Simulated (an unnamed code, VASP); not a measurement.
**GaAs in VASP and in the unnamed code**

The input INCAR:

```
SYSTEM = GaAs
PREC = Accurate
ENCUT = 520
EDIFF = 1E-7
ISMEAR = -1
SIGMA = 0.05
LREAL = .FALSE.
LASPH = .TRUE.
NELM = 80
ALGO = Normal
ISIF = 2
LWAVE = .FALSE.
LCHARG = .FALSE.
GGA = PE
NBANDS = 16
```

The input KPOINTS:

```
regular mesh
0
G
  10 5 9
  0 0 0
```

File POSCAR:

```
GaAs
1.0
    2.6927791653      0.0000000000      0.0000000000
    0.0000000000      5.3043762223      0.0000000000
    0.0000000000      0.0000000000      2.8407899486
As Ga
1 1
Direct
    0.0000000000      0.0000000000      0.0006130000
    0.0000000000      0.5000000000      0.6493870000
```

File input.yaml:

```yaml
crystal:
  lattice:
    - [2.6927791653, 0.0, 0.0]
    - [0.0, 5.3043762223, 0.0]
    - [0.0, 0.0, 2.8407899486]
  atoms:
    - { symbol: As, position: [0.0, 0.0, 0.000613] }
    - { symbol: Ga, position: [0.0, 0.5, 0.649387] }
hamiltonian:
  xc: pbe
  pseudopotentials: { kind: paw }
kpoints:
  mp_grid: { grid: [10, 5, 9] }
scf:
  occupations: { method: fermi_dirac, width: 0.05 }
output:
  forces: true
  stress: true
  eigenvalues: true
```

Change from the starting cell: volume scaled by 1.02.

Alike in both runs: task single point; functional PBE; k mesh 10 × 5 × 9; occupations fermi-dirac, width 0.05 eV; no spin polarisation.

```csv
,VASP,unnamed code
version,VASP 6.6.1,unnamed code
potentials or method,"VASP PAW PBE potentials, release 64 (As, Ga_d)",unnamed-code PAW
plane-wave cutoff (eV),520,420
valence electrons in the cell,18,28
```

```csv
,VASP,unnamed code,unnamed code less VASP
gap on the k mesh at the Fermi level (eV),none,none,-
pressure (GPa),-1.1,-1.2,-0.12
largest component of the traceless stress (GPa),1.38,1.42,+0.034
rms of the force components (eV/Å),0.038,0.039,+0.0013
```

Atom by atom the forces differ by 0.001 eV/Å (rms over components). A gap of «none» marks a metal or a gap that the smearing closes. The functional is the same, so the differences come from potentials, cutoffs and numerics. The two sets of potentials don't hold the same shells in valence.

Time and hardware:

- unnamed code: 2.7 s of wall time on 2 threads of an Arm Neoverse V2, started by `dft run input.yaml --threads 2 --pin off --max-ram 5120MiB --backend cpu --events-out ev --progress --plain --runs-dir out`.

Each run was timed once on a host shared with other jobs, which can slow it. A time includes anything else that the run computed. The unnamed code was a development build.
